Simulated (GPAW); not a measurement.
GaN: equation of state with optB88-vdW

The system is GaN.

```
CELL_PARAMETERS angstrom
3.18000 0.00000 0.00000
-1.59000 2.75396 0.00000
0.00000 0.00000 5.16600
ATOMIC_POSITIONS crystal
Ga 0.66667 0.33333 0.50000
Ga 0.33333 0.66667 0.00000
N 0.66667 0.33333 0.87500
N 0.33333 0.66667 0.37500
```

| Quantity | Value |
| --- | --- |
| Program | GPAW 26.7.0 |
| Task | equation of state |
| Functional | optB88-vdW |
| Potentials or basis | GPAW PAW data sets (gpaw-data 1.2.1) |
| Cutoff | 800 eV |
| Basis | pw |
| k mesh | 7 × 7 × 4 |
| Occupations | fermi-dirac, width 0.05 eV |
| Spin | no spin polarisation |

The equilibrium volume is 12.14 Å³/atom (rough: see the caveat) and the bulk modulus at fixed shape and positions is 180 GPa (rough).

Energy against volume, from the lowest point:
| volume (Å³/atom) | energy (meV/atom) |
| --- | --- |
| 10.632 | 135.92 |
| 10.858 | 93.94 |
| 11.084 | 60.85 |
| 11.310 | 35.73 |
| 11.537 | 17.75 |
| 11.763 | 5.84 |
| 11.989 | 0.00 |

Wall time 120 s on 1 thread of Intel(R) Xeon(R) Platinum 8488C (Sapphire Rapids), with other jobs on the host, peak memory 0.24 GiB.

Caveat: the data sets keep Ga 3d, Li 1s and Be 1s frozen, and some such compounds lay over 1.5 % in volume off other programs; the minimum lies near or beyond the end of the volumes run; the cell was scaled at fixed shape and fractional positions, which overstates the stiffness of a crystal with free parameters, most of all of layers and chains; the PAW data sets were made with another functional, which shifts forces and pressure a little.
